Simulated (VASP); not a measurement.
# Cd4TeSe3: single point with PBE

Cd4TeSe3:

```
Cd Te Se
1.0
    -4.46935    0.00000    6.26811
    -4.46935    0.00000   -6.26811
     0.00000   -8.96146    0.00000
Cd Te Se
8 2 6
Cartesian
  -4.4694 -6.8258 0.0516
  -4.4694 -6.8258 -6.2165
  -6.7040 0.0000 -3.1061
  -2.2347 0.0000 -3.1061
  -4.4694 -2.1357 0.0516
  -4.4694 -2.1357 -6.2165
  -2.2347 -4.4807 2.9956
  -6.7040 -4.4807 2.9956
  -4.4694 -4.4807 4.7193
  -4.4694 -4.4807 -1.5489
  -2.2347 -6.7822 1.5676
  -6.7040 -6.7822 1.5676
  -4.4694 0.0000 4.6891
  -4.4694 0.0000 -1.5790
  -2.2347 -2.1792 1.5676
  -6.7040 -2.1792 1.5676
```

The cell comes from a database or a generator and needn't be the stable form of this composition.

The cell isn't the ideal one: the relaxed cell repeated 2 times, on the trajectory's mesh.

| Item | Value |
| --- | --- |
| Program | VASP 6.6.1 |
| Task | single point |
| Functional | PBE |
| Potentials or basis | VASP PAW PBE potentials, release 64 (Cd, Te, Se) |
| Cutoff | 520 eV |
| k mesh | 2 × 2 × 2, shifted |
| Occupations | gaussian, width 0.1 eV |
| Spin | no spin polarisation |

The pressure is 0.0 GPa and the largest force is 0.091 eV/Å. The band gap on the k mesh is 1.97 eV.

Forces on the atoms (eV/Å):
```
Cd   0.000 -0.027 -0.024
Cd   0.000 -0.027 -0.024
Cd   0.000  0.000  0.028
Cd   0.000  0.000  0.028
Cd   0.000  0.027 -0.024
Cd   0.000  0.027 -0.024
Cd   0.000  0.000 -0.091
Cd   0.000  0.000 -0.091
Te   0.000  0.000  0.004
Te   0.000  0.000  0.004
Se   0.000  0.022  0.034
Se   0.000  0.022  0.034
Se   0.000  0.000  0.040
Se   0.000  0.000  0.040
Se   0.000 -0.022  0.034
Se   0.000 -0.022  0.034
```

Stress tensor (GPa, compression positive):
```
 0.27  0.00  0.00
 0.00 -0.28  0.00
 0.00  0.00  0.09
```

Levels at points of the mesh, in eV from the valence-band top:
```tsv
k point	band 68	band 69	band 70	band 71	band 72	band 73	band 74	band 75	band 76	band 77
(0.25, 0.25, 0.25)	-0.80	-0.60	-0.55	-0.47	-0.40	2.58	3.02	3.21	3.47	3.50
```

It took 12 min on 1 thread of AMD EPYC 7R43 64-Core Processor (Zen 3) (shared host), peak memory 0.56 GiB.

Caveat: spin-orbit coupling is left out, which moves the levels of the heavy elements. A k mesh can miss the band edges.
